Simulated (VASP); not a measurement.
Set up this calculation in VASP 6.6.1, as the native input.

| Quantity | Value |
| --- | --- |
| Task | single point |
| Functional | PBE |
| Potentials or basis | VASP PAW PBE potentials, release 64 (La_GW, Se_GW) |
| Cutoff | 450 eV |
| k mesh | 4 × 4 × 4 |
| Occupations | gaussian, width 0.02 eV |
| Spin | no spin polarisation |
| Further INCAR settings | ALGO = Normal; EDIFF = 1e-07; NBANDS = 16 |

The structure of LaSe lies in POSCAR:

```
LaSe
1.0
    3.7135780000      0.0000000000      0.0000000000
    0.0000000000      3.7135780000      0.0000000000
    0.0000000000      0.0000000000      3.7135780000
La Se
1 1
Direct
    0.0000000000      0.0000000000      0.0000000000
    0.5000000000      0.5000000000      0.5000000000
```

The cell comes from a database or a generator and needn't be the stable form of this composition.

One way to write it, as run:

INCAR

```
SYSTEM = LaSe
PREC = Accurate ; ENCUT = 450
EDIFF = 1E-7 ; ISMEAR = 0
SIGMA = 0.02 ; LREAL = .FALSE.
LASPH = .TRUE. ; NELM = 100
ALGO = Normal ; ISIF = 2
LWAVE = .FALSE. ; LCHARG = .FALSE.
GGA = PE ; NBANDS = 16
```

KPOINTS

```
Automatic mesh
0
G
  4 4 4
  0 0 0
```

Potentials or basis: VASP PAW PBE potentials, release 64 (La_GW, Se_GW).

The run is started by

```bash
$ cat potpaw_PBE.64/La_GW/POTCAR potpaw_PBE.64/Se_GW/POTCAR > POTCAR
$ mpirun -np 1 vasp_std > vasp.out
```

Results of the run:

```yaml
Pressure: -0.1 GPa
Band_gap_on_the_k_mesh: none (metal or under the smearing width)
```

Caveat: the k mesh is coarse (spacing up to 0.42 Å⁻¹), so the values aren't converged.

Run time: 7.2 s on 1 thread of Intel(R) Xeon(R) 6975P-C (Granite Rapids), on a shared host, peak memory 0.16 GiB.
